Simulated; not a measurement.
**From the elastic tensor of ZrS at 8 GPa (stress–strain coefficients) to moduli and sound speeds**

These are results of DFT LDA, scalar-relativistic, plane waves, PAW, not measurements. Cutoff 420 eV, 14×14×14 k-points (Γ-centred), Fermi-Dirac smearing of 0.15 eV. No spin polarisation.

The structure is cubic, space group Fm-3m (No. 225). The conventional cell has a = 5.057 Å, b = 5.057 Å, c = 5.057 Å, α = 90.00°, β = 90.00°, γ = 90.00°. Around Zr (site symmetry m-3m) lie 6 S at 2.53 Å. S (site symmetry m-3m) is surrounded by 6 Zr at 2.53 Å.

In a metal, frequencies and elastic constants depend on the k mesh and the smearing, soft modes and shear constants most. Other phases may be more stable at this pressure. A semilocal functional can close a gap that the real compound has.

Relaxed-ion constants (GPa, on the Cartesian axes of the calculation):
C11 = 457.1, C12 = 55.5, C13 = 55.5, C22 = 457.1, C23 = 55.5, C33 = 457.1, C44 = 28.6, C55 = 28.6, C66 = 28.6 GPa; the others vanish.

Density 6.331 g/cm³; 2 atoms in 32.34 Å³.

The values that follow are for a polycrystal of randomly turned grains, by Hill's mean where one number stands. In a crystal this anisotropic the Voigt and Reuss bounds lie far apart, so Hill's mean and the sound speeds and Debye temperature from it are rough.

With S = C⁻¹: B_V = (C11+C22+C33+2(C12+C13+C23))/9, G_V = (C11+C22+C33−C12−C13−C23+3(C44+C55+C66))/15, 1/B_R = S11+S22+S33+2(S12+S13+S23), 15/G_R = 4(S11+S22+S33−S12−S13−S23)+3(S44+S55+S66); Hill is their mean. Then v_l = √((B+4G/3)/ρ), v_t = √(G/ρ), v_m = [(2/v_t³+1/v_l³)/3]^(−1/3) and Θ = (ħ/k_B)·v_m·(6π²n/V)^(1/3) for n atoms in the volume V; E = 9BG/(3B+G), ν = (3B−2G)/(2(3B+G)) and A^U = 5G_V/G_R + B_V/B_R − 6.

```json
{"Bulk modulus, Voigt / Reuss / Hill": "189.4 / 189.4 / 189.4 GPa", "Shear modulus, Voigt / Reuss / Hill": "97.5 / 43.5 / 70.5 GPa", "Young's modulus": "188 GPa", "Poisson ratio": "0.334", "Pugh ratio B/G": "2.69", "Universal anisotropy index": "6.19", "Longitudinal and transverse sound speeds": "6691 and 3338 m/s", "Debye temperature from the mean sound speed": "441 K"}
```

Cost: 1 run of about 1.1 core-minutes, on Arm Neoverse V1 (shared hosts).

Rocksalt ZrS at this pressure strongly resists compression along the cube axes but yields easily to shear on the cube faces: C11 is 457.1 GPa, C44 only 28.6 GPa. Axial strain changes the length of the Zr–S bonds, where S 3p and Zr 4d orbitals overlap head-on, whereas the C44 shear leaves these lengths unchanged to first order and mainly bends the bond angles. The electrons left on Zr after the S 3p states are filled probably soften this shear further, as they enter t2g-derived metallic bands whose energies respond to it.

The other cubic shear, set by C11 − C12, is stiff, so Young's modulus is largest along ⟨100⟩ and smallest along ⟨111⟩. The Pugh ratio of 2.69 would conventionally suggest ductility, but here it largely reflects one soft shear and says little about slip or fracture. The constants satisfy the cubic criteria for elastic stability at this pressure, which doesn't exclude phonon instabilities at finite wavevector.
